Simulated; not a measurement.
**Compressing KMnF$_{3}$: a fit and a missing row**

KMnF$_{3}$, Pm-3m, a = 4.252 Å. The structure is a COD entry; whether it is the stable form wasn't checked. The program: PBE, PAW, 420 eV, Γ-centred 6×6×6 mesh on 5 atoms, Gaussian smearing 0.02 eV; collinear spin, largest moment 4.2 μB. Symmetry fixes shape and atoms, so the cell is only scaled; pressure is positive in compression.

```
V (Å³/atom) P (GPa)
     13.531        ?
     13.992     7.26
     14.454     4.42
     14.915     2.03
     15.376     0.01
     15.838    -1.71
     16.299    -3.15
     16.914    -4.74
```

Question: Take V0 = 15.376 Å³/atom, count pressures from its P0 = 0.01 GPa, fit the third-order Birch–Murnaghan form to the other rows, and predict the missing pressure.

Answer: With the Eulerian strain f = ½[(V0/V)^(2/3) − 1] and y = (P − P0)/[3f(1 + 2f)^(5/2)], the form is the line y = B0 + 1.5 B0 (B0′ − 4) f. Rows (f, y): 0.03245, 63.6; 0.02104, 63.0; 0.01025, 62.4; -0.00977, 61.7; -0.01906, 60.9; -0.03079, 60.3. Means f = 0.0006867, y = 61.983; Σ(Δf)² = 0.003005, ΣΔfΔy = 0.1534; the slope is their ratio. y = 61.95 + 51.04 f GPa, so B0 = 62.0 GPa and B0′ = 4 + 2 × (51.04)/(3 × 61.95) = 4.55. At V = 13.531, f = 0.04448, y = 64.22 and P = 10.61 GPa. The run gave 10.64 GPa, so the fit is 0.03 GPa too low, a small miss on the scale of the series.

The cell holds one magnetic atom, so it can only be ferromagnetic; an antiferromagnetic order may lie lower.

Symmetry holds off the tilts and polar distortions that many cubic perovskites undergo.

Wall times with 5 atoms in the input, where recorded: PBE single point (7 runs), 4.7 to 8 s each; PBE cell relaxation, 35 s. They ran on one thread of Intel Xeon 6975P-C (Granite Rapids). Launch command: `dft run input.yaml --threads 1 --pin off --max-ram 2560MiB --backend cpu --events-out ev --progress --plain --runs-dir out`. This isn't a like-for-like benchmark. The hosts were shared, and the program was a development build.
